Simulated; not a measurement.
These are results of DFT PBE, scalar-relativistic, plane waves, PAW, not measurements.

Cutoff 420 eV; k points 12×12×12 on the computed 5-atom cell (Γ-centred); Gaussian smearing, width 0.10 eV; no spin polarisation.

```
Y P Pd
1.0
    -2.16719    2.16719    4.93306
     2.16719   -2.16719    4.93306
     2.16719    2.16719   -4.93306
Y P Pd
1 2 2
Direct
  0.00000 0.00000 0.00000
  0.36538 0.36538 0.00000
  0.63462 0.63462 0.00000
  0.75000 0.25000 0.50000
  0.25000 0.75000 0.50000
```

(1) Is this geometry at equilibrium? Which atom feels the largest force?

(2) Give all forces and the stress.

Results:

(1) It isn't. Atom 2 (P) feels (0.00, 0.00, 1.50) eV/Å, 1.504 eV/Å in size, and symmetry-related atoms feel the same size.

(2)
```json
{"atom": "Y1", "Fx": "0.000", "Fy": "0.000", "Fz": "0.000"}
{"atom": "P2", "Fx": "0.000", "Fy": "0.000", "Fz": "1.504"}
{"atom": "P3", "Fx": "0.000", "Fy": "0.000", "Fz": "-1.504"}
{"atom": "Pd4", "Fx": "0.000", "Fy": "0.000", "Fz": "0.000"}
{"atom": "Pd5", "Fx": "0.000", "Fy": "0.000", "Fz": "0.000"}
```
Stress (GPa, compression positive):
```
-6.12  0.00  0.00
 0.00 -6.12  0.00
 0.00  0.00 -7.82
```

Run time: the PBE single point behind this (5 atoms in its input) needed 50 s of wall time on one thread (processor not recorded). The program was a development build.
